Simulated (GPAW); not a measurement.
# MoS2 (R3m) in GPAW: further runs, part 2 of 2

GPAW 26.7.0.

## 4. G0W0 quasiparticle levels, LDA+U

run.py reads:

```python
import json
import numpy as np
from ase import Atoms
from ase.dft.bandgap import bandgap
from ase.io import write
from gpaw import GPAW, PW
from gpaw.response.g0w0 import G0W0

atoms = Atoms(['Mo', 'S', 'S'],
              cell=[[1.58, 0.9122134253, 6.15],
                    [-1.58, 0.9122134253, 6.15],
                    [0.0, -1.8244268506, 6.15]],
              scaled_positions=[[0.0, 0.0, 0.0],
                                [0.417, 0.417, 0.417],
                                [0.25, 0.25, 0.25]],
              pbc=True)

calc = GPAW(mode=PW(500),
            xc='LDA',
            kpts={'size': (3, 3, 3), 'gamma': True},
            occupations={'name': 'fermi-dirac', 'width': 0.001},
            setups={'Mo': ':d,6.2'},
            nbands=25,
            convergence={'density': 1e-06},
            symmetry={'point_group': False},
            maxiter=150,
            txt='gpaw.txt')
atoms.calc = calc
energy = atoms.get_potential_energy()
calc.write('gs.gpw')
write('result.traj', atoms)
print(f'Energy: {energy:.6f} eV')
print('Fermi level:', round(calc.get_fermi_level(), 4), 'eV')
print(f'Gap: {bandgap(calc)[0]:.4f} eV, direct: {bandgap(calc, direct=True)[0]:.4f} eV')

calc.diagonalize_full_hamiltonian(nbands=90)
calc.write('full.gpw', mode='all')

ibz = calc.get_ibz_k_points()
gap, vbm, cbm = bandgap(calc, output=None)
gap, direct, _ = bandgap(calc, direct=True, output=None)
gamma = int(np.abs(ibz).sum(1).argmin())
kpts = sorted({gamma, vbm[1], cbm[1], direct[1]})
gw = G0W0(calc='full.gpw',
          filename='gw',
          ecut=80,
          ecut_extrapolation=False,
          relbands=(-2, 2),
          kpts=kpts,
          integrate_gamma='1BZ',
          nbands=86,
          ppa=True)
gw.calculate()
results = {mode: {key: np.asarray(r[key]).tolist() for key in ['f', 'eps', 'vxc', 'exx', 'sigma', 'Z', 'qp', 'sigma_eskn']}
           for mode, r in gw.all_results.items()}
json.dump({'kpts': ibz[kpts].tolist(), 'results': results}, open('gw.json', 'w'))
for mode, r in results.items():
    f, qp = np.array(r['f']), np.array(r['qp'])
    print(mode, 'quasiparticle energies (eV):')
    print(qp.round(3))
    print(mode, 'gap:', round(qp[f < 0.5].min() - qp[f > 0.5].max(), 4), 'eV')
```

Potentials or basis: the program's PAW data sets (release 1.2.1) made for this functional, pw.

Command:

```sh
> OMP_NUM_THREADS=1 python run.py
```

gpaw.txt:

```text
__  _  _
 | _ |_)|_||  |
 |__||  | ||/\| - 26.7.0

Input parameters:
  mode=PW(ecut=500.0),
  convergence={'density': 1e-06},
  kpts=MonkhorstPack(size=(3, 3, 3), gamma=True),
  maxiter=150,
  nbands=25,
  occupations=Occupations(name='fermi-dirac', width=0.001),
  setups={'Mo': ':d,6.2'},
  symmetry=Symmetry(point_group=False),
  xc=XC(name='LDA')

Diagonalizing LCAO Hamiltonian
Converting LCAO to pw mode

       S

       S

       Mo

Atoms  # Å, Bohr magnetons
|   | symbol |        x |         y |        z |    initial magnetic moments |
|---|--------|----------|-----------|----------|-----------------------------|
| 0 |     Mo | 0.000000 |  0.000000 | 0.000000 | ( 0.0000,  0.0000,  0.0000) |
| 1 |      S | 0.000000 | -0.000000 | 7.693650 | ( 0.0000,  0.0000,  0.0000) |
| 2 |      S | 0.000000 |  0.000000 | 4.612500 | ( 0.0000,  0.0000,  0.0000) |

Unit cell  # Å
| periodic |         x |         y |        z |  lengths |    angles |
|----------|-----------|-----------|----------|----------|-----------|
|      yes |  1.580000 |  0.912213 | 6.150000 | 6.414907 | 28.517500 |
|      yes | -1.580000 |  0.912213 | 6.150000 | 6.414907 | 28.517500 |
|      yes |  0.000000 | -1.824427 | 6.150000 | 6.414907 | 28.517500 |

Number of symmetries: 1
Symmetry operations  # r_c * U_cc + t_c -> r_c
|   | kind |            matrix            |
[... 125 lines left out ...]
poisson solver:
  ecut: 4000.0  # eV

xc functional:
  name: None

convergence criteria:
- Maximum integral of absolute [dens]ity change: 1e-06 electrons / valence electron
- Maximum [total energy] change in last 3 cyles: 0.0005 eV / valence electron
- Maximum integral of absolute [eigenst]ate change: 4e-08 eV^2 / valence electron
maximum number of iterations: 150

SCF iterations
|iter     | |      energy | eigst |  dens |
|---------|-|-------------|-------|-------|
|iter:   1| |  -18.625288 | +0.33 |       |
|iter:   2| |  -18.176703 | -1.60 | -1.00 |
|iter:   3| |  -17.150430 | -1.31 | -1.07 |
|iter:   4| |  -17.116100 | -2.42 | -1.54 |
|iter:   5| |  -17.116563 | -3.37 | -1.89 |
|iter:   6| |  -17.117742c| -4.48 | -2.73 |
|iter:   7| |  -17.118262c| -4.81 | -2.98 |
|iter:   8| |  -17.118671c| -4.66 | -3.02 |
|iter:   9| |  -17.118907c| -4.82 | -3.41 |
|iter:  10| |  -17.118887c| -5.68 | -3.27 |
|iter:  11| |  -17.118907c| -6.21 | -4.00 |
|iter:  12| |  -17.118916c| -6.99 | -4.27 |
|iter:  13| |  -17.118918c| -7.71c| -4.56 |
|iter:  14| |  -17.118918c| -8.21c| -4.90 |
|iter:  15| |  -17.118918c| -8.17c| -5.62 |
|iter:  16| |  -17.118918c| -9.21c| -6.36c|

Converged in 16 steps
Energy contributions relative to reference atoms: (reference = -131668.980924)

Energy contributions:
  Kinetic:           0.286684
  Coulomb:          -5.853841
  Zero:             -0.157671
  External:          0.000000
  Xc:              -11.394089
  Entropy:          -0.000000
  Spinorbit:         0.000000
  ----------------------------
  Free energy:     -17.118918
  Extrapolated:    -17.118918

dipole moment: (0.000000, -0.000001, -86.430387)  # |e|*Ang

Fermi level: 9.040
Eigenvalues  # (at kpt = [0.000, 0.000, 0.000])
| band index |      eig [eV] | occ [0-2] |
|------------|---------------|-----------|
|          0 |       -53.287 |     2.000 |
|        ... |               |           |
|          5 |        -5.259 |     2.000 |
|          6 |         1.134 |     2.000 |
|          7 |         4.583 |     2.000 |
|          8 |         4.583 |     2.000 |
|          9 |         5.927 |     2.000 |
|         10 |         5.927 |     2.000 |
[... 8 lines left out ...]
|         19 |        16.409 |     0.000 |
|         20 |        18.119 |     0.000 |
|        ... |               |           |
|         24 |        20.949 |     0.000 |

Gap: 1.090 eV
Transition (v -> c):
  (s=0, k=13, n=12, [0.33, 0.33, 0.33]) -> (s=0, k=8, n=13, [0.33, 0.00, -0.33])
Direct/indirect transitions are different
Direct gap: 1.918 eV
Transition at: (s=0, k=6, n=12, [0.33, -0.33, 0.00])
# Writing to gs.gpw (mode='')

Matrix size: 1359x1359
# Writing to full.gpw (mode='all')
```

stdout:

```text
<dir> UserWarning: The angles between your unit-cell vectors are 28.5, 28.5 and 28.5 degrees.  Results may be wrong!  Please Niggli-reduce your unit-cell so that the angles are closer to 90 degrees:

  from ase.build import niggli_reduce
  niggli_reduce(atoms)

  warnings.warn(
Energy: -17.118918 eV
Fermi level: 9.0398 eV
Gap: 1.0903 eV, direct: 1.9181 eV
IBZ(<points: 14, symmetries: 1>)
Occupied bands: 13
Calculating eigenvalues:
  k-points: 4
  Bands: 11-14 (inclusive)
HSE06-eigenvalue shifts:
  min: -2.822 eV
  ave: 1.817 eV
  max: 5.335 eV
GW quasiparticle energies (eV):
[[[ 6.833  7.319 11.252 11.252]
  [ 5.285  7.99  10.363 11.578]
  [ 5.285  7.99  10.363 11.578]
  [ 6.268  8.514 11.329 11.329]]]
GW gap: 1.8493 eV
```

gw.w.txt:

```text
FrequencyGridDescriptor(from 0.000+0.000j to 0.000+27.211j eV, 2 points)
FrequencyGridDescriptor(from 0.000+0.000j to 0.000+27.211j eV, 2 points)

BZ k-points: Symmetries present (total): 1

27 k-points: 3 x 3 x 3 Monkhorst-Pack grid
14 k-points in the irreducible part of the Brillouin zone
       k-points in crystal coordinates                weights
[... 134 lines left out ...]
  13   0.000  10.227 -18.578 -13.589  -3.678  -0.278   0.782  11.252
  14   0.000  10.227 -18.578 -13.589  -3.678  -0.278   0.782  11.252
[... 17 lines left out ...]
k-point 3 (13): (0.333, 0.333, 0.333)                GW
band       f     eps     vxc     exx   sigma  dsigma       Z      qp
                                                                   GW
  11   1.000   5.950 -18.609 -20.325   2.124  -0.285   0.778   6.268
  12   1.000   8.059 -19.029 -19.471   1.027  -0.286   0.777   8.514
  13   0.000  10.281 -18.660 -13.659  -3.660  -0.280   0.781  11.329
  14   0.000  10.281 -18.660 -13.659  -3.659  -0.280   0.781  11.329
```

Hardware: 1 thread of AMD EPYC 7R43 (Zen 3), shared host.

These settings aren't checked as converged: the numbers below hold their error.

Results:

```yaml
Free_energy: -17.1189 eV
Band_gap_on_the_k_mesh_mean-field_level: 1.09 eV, indirect (least direct gap 1.92 eV)
Quasiparticle_gap: 1.85 eV
Least_direct_quasiparticle_gap: 2.37 eV
```

Caveat: the k mesh is coarse (spacing up to 0.77 Å⁻¹), so the values aren't converged; the quasiparticle gap is taken among the few k points that were corrected; on this mesh the treatment of q = 0 moves the result by about a tenth of an eV; the k mesh is too small for a converged quasiparticle gap; the long-wavelength limit can be off by several per cent where d states take part; response on these states lacks terms of the Hamiltonian; an odd mesh through Γ misses points on the zone boundary, where band edges often lie; the program warned that so skewed a cell can give wrong results.

## 5. Equation of state, r2SCAN

run.py reads:

```python
from ase import Atoms
from ase.eos import EquationOfState
from ase.io import Trajectory
from ase.units import GPa
from ase.parallel import parprint
from gpaw import GPAW, PW

atoms = Atoms(['Mo', 'S', 'S'],
              cell=[[1.58, 0.9122134253, 6.15],
                    [-1.58, 0.9122134253, 6.15],
                    [0.0, -1.8244268506, 6.15]],
              scaled_positions=[[0.0, 0.0, 0.0],
                                [0.417, 0.417, 0.417],
                                [0.25, 0.25, 0.25]],
              pbc=True)

traj = Trajectory('eos.traj', 'w')
volumes, energies = [], []
for x in [0.94, 0.96, 0.98, 1.0, 1.02, 1.04, 1.06]:
    a = atoms.copy()
    a.set_cell(atoms.cell * x**(1 / 3), scale_atoms=True)
    calc = GPAW(mode=PW(600),
                xc='MGGA_X_R2SCAN+MGGA_C_R2SCAN',
                kpts={'size': (7, 7, 7), 'gamma': True},
                occupations={'name': 'fermi-dirac', 'width': 0.05},
                nbands=25,
                convergence={'density': 1e-05, 'energy': 1e-05},
                maxiter=150,
                txt=f'eos-{x:.2f}.txt')
    a.calc = calc
    energies.append(a.get_potential_energy(force_consistent=True))
    volumes.append(a.get_volume())
    p = -a.get_stress()[:3].mean() / GPa
    calc.write(f'eos-{x:.2f}.gpw')
    traj.write(a)
    parprint(f'{x:.2f} {volumes[-1]:10.4f} A^3 {energies[-1]:14.6f} eV {p:9.3f} GPa', flush=True)

v0, e0, B = EquationOfState(volumes, energies, eos='birchmurnaghan').fit()
parprint(f'V0 = {v0:.4f} A^3, E0 = {e0:.6f} eV, B0 = {B / GPa:.2f} GPa')
```

Potentials or basis: GPAW PAW data sets (gpaw-data 1.2.1), pw.

Command:

```sh
> OMP_NUM_THREADS=1 mpirun -n 4 gpaw python run.py
```

Log:

```text
__  _  _
 | _ |_)|_||  |
 |__||  | ||/\| - 26.7.0

Input parameters:
  mode=PW(ecut=600.0),
  convergence={'density': 1e-05, 'energy': 1e-05},
  kpts=MonkhorstPack(size=(7, 7, 7), gamma=True),
  maxiter=150,
  nbands=25,
  occupations=Occupations(name='fermi-dirac', width=0.05),
  xc=XC(name='MGGA_X_R2SCAN+MGGA_C_R2SCAN')

Diagonalizing LCAO Hamiltonian
Converting LCAO to pw mode

       S

       S

       Mo

Atoms  # Å, Bohr magnetons
|   | symbol |         x |         y |        z |    initial magnetic moments |
|---|--------|-----------|-----------|----------|-----------------------------|
| 0 |     Mo |  0.000000 |  0.000000 | 0.000000 | ( 0.0000,  0.0000,  0.0000) |
| 1 |      S | -0.000000 | -0.000000 | 7.536593 | ( 0.0000,  0.0000,  0.0000) |
| 2 |      S | -0.000000 |  0.000000 | 4.518341 | ( 0.0000,  0.0000,  0.0000) |

Unit cell  # Å
| periodic |         x |         y |        z |  lengths |    angles |
|----------|-----------|-----------|----------|----------|-----------|
|      yes |  1.547746 |  0.893592 | 6.024455 | 6.283954 | 28.517500 |
|      yes | -1.547746 |  0.893592 | 6.024455 | 6.283954 | 28.517500 |
|      yes |  0.000000 | -1.787183 | 6.024455 | 6.283954 | 28.517500 |

Number of symmetries: 6
Symmetry operations  # r_c * U_cc + t_c -> r_c
|   | kind |            matrix            |
|---|------|------------------------------|
| 0 |  E   |  1, 0, 0,  0, 1, 0,  0, 0, 1 |
| 1 |  σ   |  1, 0, 0,  0, 0, 1,  0, 1, 0 |
| 2 |  σ   |  0, 1, 0,  1, 0, 0,  0, 0, 1 |
| 3 |  C3  |  0, 1, 0,  0, 0, 1,  1, 0, 0 |
| 4 |  C3  |  0, 0, 1,  1, 0, 0,  0, 1, 0 |
| 5 |  σ   |  0, 0, 1,  0, 1, 0,  1, 0, 0 |

BZ-sampling:
  Number of BZ points: 343
  Number of IBZ points: 44

  Monkhorst-Pack size: [7, 7, 7]
  Monkhorst-Pack shift: [0, 0, 0]

K-points  # in reciprocal-cell coordinates
|     |                                coordinates |     weight |
|-----|--------------------------------------------|------------|
|   0 | (  0.00000000,   0.00000000,   0.00000000) | 0.00291545 |
|   1 | (  0.14285714,   0.00000000,  -0.14285714) | 0.01749271 |
|   2 | (  0.14285714,   0.00000000,   0.00000000) | 0.01749271 |
|   3 | (  0.14285714,   0.14285714,  -0.14285714) | 0.01749271 |
|   4 | (  0.14285714,   0.14285714,   0.00000000) | 0.01749271 |
|   5 | (  0.14285714,   0.14285714,   0.14285714) | 0.00583090 |
|   6 | (  0.28571429,  -0.14285714,  -0.14285714) | 0.01749271 |
|   7 | (  0.28571429,   0.00000000,  -0.28571429) | 0.01749271 |
|   8 | (  0.28571429,   0.00000000,  -0.14285714) | 0.03498542 |
|   9 | (  0.28571429,   0.00000000,   0.00000000) | 0.01749271 |
| ... |                                            |            |
|  43 | (  0.42857143,   0.42857143,   0.42857143) | 0.00583090 |

Plane wave coefficients: 1689
Cutoff: 600.0 eV

Spin-components: 1 (collinear spins)
Bands:           25
Projectors:      16
Spin-degeneracy: 2
Datatype:        complex128

Parallelization:
  kpt:    4
  domain: 1
  band:   1

Density:
  Valence electrons: 26.0
  Components: 1
  Grid points: [36 36 36]
  Charge: 0.0  # |e|

Potential:
  Grid points: [36 36 36]

species:
  Mo:
    name:    Molybdenum
    Z:       42.0
    valence: 14
    core:    28
    charge:  0.0  # [|e|]
    compensation charges:
      type: gauss
      rc: 0.38  # [Å]
      lmax: 2
    cutoffs:
      filter: 2.16  # [Å]
      core: 1.42  # [Å]
    projectors
    | kind |    occ | energy [eV] | rcut [Å] |
    |------|--------|-------------|----------|
    |   4s |  2.000 |     -64.307 |    1.238 |
    |   5s |  1.000 |      -4.084 |    1.238 |
    |   4p |  6.000 |     -38.491 |    1.296 |
    |   5p |  0.000 |      -1.044 |    1.296 |
    |   4d |  5.000 |      -3.754 |    1.296 |
    |    d |        |      23.458 |    1.296 |

    Using partial waves for Mo as LCAO basis

  S:
    name:    Sulfur
    Z:       16.0
    valence: 6
    core:    10
    charge:  0.0  # [|e|]
    compensation charges:
      type: gauss
      rc: 0.24  # [Å]
      lmax: 2
    cutoffs:
      filter: 1.77  # [Å]
      core: 1.66  # [Å]
    projectors
    | kind |    occ | energy [eV] | rcut [Å] |
    |------|--------|-------------|----------|
    |   3s |  2.000 |     -17.254 |    0.974 |
    |   3p |  4.000 |      -7.008 |    0.979 |
    |    s |        |       9.957 |    0.974 |
    |    p |        |      20.203 |    0.979 |
    |    d |        |       0.000 |    0.900 |

    Using partial waves for S as LCAO basis

Reference energy: -131849.312427  # eV

eigensolver:
  PPCG
  Converge bands: occupied
  niter=2

density mixing:
  MSR1-Mixer
  Pratt-step length: 0.05
  Maximum mixing coefficient: 0.75
  Old densities: 10
  SVD Regularization: 0.005
  Good broyden scale: 1.0
  Trust region scale: 1.0
  Backstep threshold: 4.0
  History deletion threshold: 6.0
  Fourier metric: weight=20.0, sigma=0.015

occupation numbers:
  Fermi-Dirac:
    width: 0.0500  # eV

poisson solver:
  ecut: 4800.0  # eV

xc functional:
  name: MGGA_X_R2SCAN+MGGA_C_R2SCAN with 2 nearest neighbor stencil

convergence criteria:
[... 6 lines left out ...]
|iter     | |      energy | eigst |  dens |
|---------|-|-------------|-------|-------|
|iter:   1| |  -50.183560 | +0.46 |       |
|iter:   2| |  -42.249057 | -1.24 | -1.02 |
|iter:   3| |  -41.381742 | -1.00 | -1.06 |
|iter:   4| |  -41.358944 | -2.07 | -1.45 |
|iter:   5| |  -41.359869 | -2.53 | -1.66 |
|iter:   6| |  -41.353369 | -2.88 | -1.91 |
|iter:   7| |  -41.353826 | -4.38 | -2.84 |
|iter:   8| |  -41.353838 | -5.33 | -3.27 |
|iter:   9| |  -41.353830c| -5.98 | -3.52 |
|iter:  10| |  -41.353831c| -7.31 | -4.26 |
|iter:  11| |  -41.353831c| -8.20c| -4.77 |
|iter:  12| |  -41.353831c| -8.50c| -5.46c|

Converged in 12 steps
Energy contributions relative to reference atoms: (reference = -131849.312427)

Energy contributions:
  Kinetic:           3.569943
  Coulomb:          -6.447612
  Zero:             -0.457837
  External:          0.000000
  Xc:              -38.018325
  Entropy:          -0.000000
  Spinorbit:         0.000000
  ----------------------------
  Free energy:     -41.353831
  Extrapolated:    -41.353831

dipole moment: (0.000000, 0.000000, -85.040313)  # |e|*Ang

Fermi level: 9.690
Eigenvalues  # (at kpt = [0.000, 0.000, 0.000])
| band index |      eig [eV] | occ [0-2] |
|------------|---------------|-----------|
|          0 |       -54.485 |     2.000 |
|        ... |               |           |
|          5 |        -5.158 |     2.000 |
|          6 |         1.399 |     2.000 |
|          7 |         5.208 |     2.000 |
|          8 |         5.208 |     2.000 |
|          9 |         6.487 |     2.000 |
|         10 |         6.487 |     2.000 |
[... 8 lines left out ...]
|         19 |        18.464 |     0.000 |
|         20 |        19.845 |     0.000 |
|        ... |               |           |
|         24 |        23.428 |     0.000 |

Gap: 1.171 eV
Transition (v -> c):
  (s=0, k=43, n=12, [0.43, 0.43, 0.43]) -> (s=0, k=1, n=13, [0.14, 0.00, -0.14])
Direct/indirect transitions are different
Direct gap: 2.364 eV
Transition at: (s=0, k=43, n=12, [0.43, 0.43, 0.43])

Stress tensor  # eV/Ang^3
|         x |         y |         z |
|-----------|-----------|-----------|
| -0.095302 |  0.000000 | -0.000000 |
|  0.000000 | -0.095302 | -0.000000 |
| -0.000000 | -0.000000 | -0.105886 |

# Writing to eos-0.94.gpw (mode='')
```

Hardware: 4 MPI ranks of Arm Neoverse V2, shared host.

What came out:

| Quantity | Value |
| --- | --- |
| Equilibrium volume | 18.22 Å³/atom (rough: see the caveat) |
| Bulk modulus at fixed shape and positions | 148 GPa (rough) |

Energy against volume, from the lowest point:
| volume (Å³/atom) | energy (meV/atom) |
| --- | --- |
| 16.664 | 71.09 |
| 17.019 | 40.64 |
| 17.373 | 19.23 |
| 17.728 | 5.94 |
| 18.083 | 0.00 |
| 18.437 | 0.68 |
| 18.792 | 7.35 |

Caveat: the cell was scaled at fixed shape and fractional positions, which overstates the stiffness of a crystal with free parameters, most of all of layers and chains; the PAW data sets were made with another functional, which shifts forces and pressure a little; the program warned that so skewed a cell can give wrong results.

## 6. The reference run

An earlier run on the cell as given: functional PBEsol; potentials or basis PAW data sets generated in the run's folder for this functional; cutoff 600 eV; basis pw; k mesh 10 × 10 × 10; occupations fermi-dirac, width 0.05 eV; no spin polarisation.

- Pressure: 0.2 GPa
- Largest force: 0.257 eV/Å
- Band gap on the k mesh: 0.91 eV, indirect (least direct gap 1.94 eV)
